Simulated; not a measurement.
Crystal: Ga2O3.

```
Ga O
1.0
     2.49125    1.43832    4.47767
    -2.49125    1.43832    4.47767
     0.00000   -2.87665    4.47767
Ga O
4 6
Direct
  0.32754 0.37303 0.43393
  0.12269 0.19965 0.13099
  0.65757 0.66816 0.60678
  0.81180 0.86061 0.86442
  0.57197 0.93750 0.25977
  0.29310 0.54461 0.89917
  0.96916 0.19729 0.57532
  0.48827 0.00283 0.76204
  0.74937 0.42509 0.02939
  0.00853 0.79124 0.43819
```

The cell isn't the ideal one: all atoms moved at random, sigma 0.15 Å a component.

```yaml
Program: an electronic-structure code
Task: relaxation of cell and atoms
Functional: PBE
Potentials_or_basis: built-in PAW
Cutoff: "420 eV (not typed: the program's choice for these potentials)"
k_mesh: 7 × 7 × 7
Occupations: fermi-dirac, width 0.05 eV
Spin: no spin polarisation
```

At the start: volume 9.63 Å³/atom.

Q: Where does the relaxation end?

A: It ends after 9 steps and the volume is 10.06 Å³/atom (+4.5 %); space group R-3c (No. 167, to 0.05 Å).

Step by step:
| step | energy change (eV) | largest force (eV/Å) | volume (Å³) |
| --- | --- | --- | --- |
| 1 | 0.0000 | 6.7157 | 96.27 |
| 2 | -2.4929 | 3.6869 | 100.98 |
| 3 | -3.5466 | 1.0816 | 99.06 |
| 4 | -3.6864 | 0.0473 | 100.54 |
| 5 | -3.6878 | 0.0066 | 100.37 |
| 6 | -3.6878 | 0.0013 | 100.38 |
| 7 | -3.7149 | 0.0029 | 100.38 |
| 8 | -3.7141 | 0.0010 | 100.59 |
| 9 | -3.7152 | 0.0008 | 100.59 |

Final structure:
```
CELL_PARAMETERS angstrom
2.52874 1.45998 4.54080
-2.52882 1.45999 4.54084
-0.00002 -2.91993 4.54081
ATOMIC_POSITIONS crystal
Ga 0.35584 0.35584 0.35585
Ga 0.14415 0.14416 0.14415
Ga 0.64417 0.64416 0.64415
Ga 0.85585 0.85585 0.85584
O 0.55313 0.94686 0.25001
O 0.25001 0.55313 0.94686
O 0.94688 0.24999 0.55312
O 0.44687 0.05313 0.75000
O 0.74999 0.44688 0.05313
O 0.05311 0.75000 0.44688
```

Caveat: the plane-wave basis is chosen anew once the cell has moved, so the energies of steps on either side of that aren't comparable; the pressure holds a Pulay correction of +0.8 GPa for the finite cutoff.

Time and hardware: the PBE cell relaxation behind this (10 atoms in its input) needed 1.9 min (wall time) on 4 threads of Intel Xeon 6975P-C (Granite Rapids), with a peak memory of 0.97 GiB. Command: `dft run input.yaml --threads 4 --pin off --max-ram 11264MiB --backend cpu --events-out ev --progress --plain --runs-dir out`. The host was shared with other jobs. The program was a development build.
